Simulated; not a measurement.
GdAg (Pm-3m); U = 3 eV on Gd f.

```yaml
crystal:
  lattice:
    - [3.65300, 0.00000, 0.00000]
    - [0.00000, 3.65300, 0.00000]
    - [0.00000, 0.00000, 3.65300]
  atoms:
    - { symbol: Gd, position: [0.50000, 0.50000, 0.50000] }
    - { symbol: Ag, position: [0.00000, 0.00000, 0.00000] }
```

Geometry: a structure as deposited in COD; nothing is relaxed.

Functional, mesh and filling: PBE, 9×9×9 k mesh, Fermi–Dirac smearing of 0.1 eV. PAW means the program on its default frozen-core files. Site moments are integrated in spheres about the atoms. Start moments (μB): Gd1 7. DFT+U (Dudarev's form): U = 3.0 eV on Gd f.

The self-consistent cycle went as follows.

| iteration | Harris–Foulkes energy less the last (meV) | density residual (eV) | M (μB) | ∫|m| (μB) |
| --- | --- | --- | --- | --- |
| 1 | -155.388 | 3.4e+00 | 7.1637 | 7.1718 |
| 2 | 252.829 | 7.8e-01 | 7.1678 | 7.1762 |
| 3 | 141.347 | 1.6e-01 | 7.2353 | 7.2443 |
| 4 | -2.883 | 2.4e-02 | 7.3463 | 7.3551 |
| 5 | 0.755 | 1.9e-03 | 7.3782 | 7.3864 |
| 6 | 0.091 | 3.8e-04 | 7.3993 | 7.4073 |
| 7 | 0.059 | 1.7e-04 | 7.4151 | 7.4229 |
| 8 | 0.009 | 7.0e-06 | 7.4166 | 7.4244 |
| 9 | 0.001 | 2.0e-06 | 7.4197 | 7.4275 |
| 10 | 0.000 | 6.5e-08 | 7.4210 | 7.4289 |
| 11 | 0.000 | 2.9e-09 | 7.4210 | 7.4288 |

Site moments (μB): Gd1 7.18, Ag2 0.02. Cell moment 7.42 μB.

Spin–orbit coupling is left out although heavy atoms are present. With open f shells a run can end in a state that isn't the lowest. The magnetic state is the one that this cell and start allow. It needn't be the compound's measured order, which may need a larger cell or be absent.

Cost: the run behind this (2 atoms in its input) took 11 s on one thread of Arm Neoverse V1, with a peak memory of 0.43 GiB. Command: `dft run input.yaml --threads 1 --pin off --max-ram 3072MiB --backend cpu --events-out ev --progress --plain --runs-dir out`. The host was shared, so the time is rough. The program was a development build.
